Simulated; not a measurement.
## LaC2 under changes of volume

One of the cells (16.952 Å³/atom); the others are scaled copies at fixed shape and fractional positions:

```
La C
1.0
    -1.96700    1.96700    3.28600
     1.96700   -1.96700    3.28600
     1.96700    1.96700   -3.28600
La C
1 2
Direct
  0.00000 0.00000 0.00000
  0.59700 0.59700 0.00000
  0.40300 0.40300 0.00000
```

| Property | Result |
| --- | --- |
| Program | unnamed code |
| Functional | PBE |
| Potentials or basis | built-in PAW |
| Cutoff | 420 eV (not typed: the program's choice for these potentials) |
| k mesh | 10 × 10 × 10 |
| Occupations | fermi-dirac, width 0.05 eV |
| Spin | no spin polarisation |

```csv
volume (Å³/atom),energy over the lowest point (meV/atom),pressure (GPa),largest force (eV/Å)
15.935,?,?,?
16.274,23.13,7.9,2.327
16.613,9.61,4.9,1.776
16.952,2.11,2.2,1.256
17.291,0.00,-0.2,0.766
17.630,2.81,-2.4,0.304
17.969,10.04,-4.4,0.132
```

Question: What does the run at 15.935 Å³/atom give?

Answer: Energy over the lowest point 43.24 meV/atom; pressure 11.2 GPa; largest force 2.913 eV/Å.

Worked out: A Birch-Murnaghan fit of order 3 (a polynomial in V^(-2/3)) to the other rows has its minimum at 17.26 Å³/atom with B0 = V·E''(V) = 119 GPa and B' = 4.1 at fixed shape and positions, which overstates the stiffness. It gives 43.29 meV/atom at 15.935 Å³/atom, against the run's 43.24, and -dE/dV = 11.2 GPa, against 11.2.

Energies are extrapolated to zero smearing.

Caveats: forces of over 1 eV/Å show positions far from the minimum, so gaps and moduli don't describe the material at rest (some runs).

Run times: 7 timed runs behind this (PBE single point; inputs of 3 atoms) needed 6.7 to 11 s of wall time each (median 9.9 s), on one thread of Intel Xeon at 2.3 GHz. Launch command: `dft run input.yaml --threads 1 --pin off --max-ram 3584MiB --backend cpu --events-out ev --progress --plain --runs-dir out`. The hosts were shared, so the times are rough. The program was a development build.
